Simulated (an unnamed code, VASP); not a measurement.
## One calculation of Ga2Se3, two programs

Contents of INCAR:

```
SYSTEM = Ga2Se3
PREC = Accurate
ENCUT = 520
EDIFF = 1E-6
ISMEAR = 0
SIGMA = 0.1
LREAL = .False.
LASPH = .True.
NELM = 100
ALGO = Fast
ISIF = 2
LWAVE = .False.
LCHARG = .False.
GGA = PE
NBANDS = 55
```

The input KPOINTS:

```
Automatic mesh
0
Gamma
  4 4 4
  0 0 0
```

The input POSCAR:

```
Ga2Se3
1.0
    3.3623970000     -5.9052290000      0.0000000000
    3.3623970000      5.9052290000      0.0000000000
   -2.1429850000      0.0000000000      6.3385550000
Ga Se
4 6
Direct
    0.7206240000      0.2176520000      0.4957580000
    0.2176520000      0.7206240000      0.9957580000
    0.4145680000      0.5856390000      0.4986730000
    0.5856390000      0.4145680000      0.9986730000
    0.2595840000      0.4161520000      0.1132190000
    0.4161520000      0.2595840000      0.6132190000
    0.7815600000      0.9516180000      0.6360450000
    0.9516180000      0.7815600000      0.1360450000
    0.0984280000      0.6137190000      0.6087240000
    0.6137190000      0.0984280000      0.1087240000
```

Input for the unnamed code:

```yaml
crystal:
  lattice:
    - [3.362397, -5.905229, 0.0]
    - [3.362397, 5.905229, 0.0]
    - [-2.142985, 0.0, 6.338555]
  atoms:
    - { symbol: Ga, position: [0.720624, 0.217652, 0.495758] }
    - { symbol: Ga, position: [0.217652, 0.720624, 0.995758] }
    - { symbol: Ga, position: [0.414568, 0.585639, 0.498673] }
    - { symbol: Ga, position: [0.585639, 0.414568, 0.998673] }
    - { symbol: Se, position: [0.259584, 0.416152, 0.113219] }
    - { symbol: Se, position: [0.416152, 0.259584, 0.613219] }
    - { symbol: Se, position: [0.78156, 0.951618, 0.636045] }
    - { symbol: Se, position: [0.951618, 0.78156, 0.136045] }
    - { symbol: Se, position: [0.098428, 0.613719, 0.608724] }
    - { symbol: Se, position: [0.613719, 0.098428, 0.108724] }
basis:
  ecutwfc: 420
kpoints:
  mp_grid: { grid: [4, 4, 4] }
hamiltonian:
  xc: pbe
scf:
  occupations: { method: gaussian, width: 0.1 }
output:
  forces: true
  stress: true
  eigenvalues: true
```

The cell comes from a database or a generator and needn't be the stable form of this composition.

Alike in both runs: task single point; functional PBE; k mesh 4 × 4 × 4; occupations gaussian, width 0.1 eV; no spin polarisation.

```csv
,VASP,unnamed code
version,VASP 6.6.1,unnamed code
potentials or method,"VASP PAW PBE potentials, release 64 (Ga_d, Se)","scalar-relativistic, plane waves, PAW"
plane-wave cutoff (eV),520,420
valence electrons in the cell,88,148
```

```tsv
	VASP	unnamed code	unnamed code less VASP
gap on the k mesh at the Fermi level (eV)	1.16	1.17	+0.009
least direct gap on the mesh (eV)	1.16	1.17	+0.009
pressure (GPa)	2.4	2.2	-0.13
largest component of the traceless stress (GPa)	0.12	0.12	-0.002
rms of the force components (eV/Å)	0.128	0.120	-0.0079
```

Atom by atom the forces differ by 0.008 eV/Å (rms over components). The two sets of potentials don't hold the same shells in valence.

A k mesh can miss the band edges.
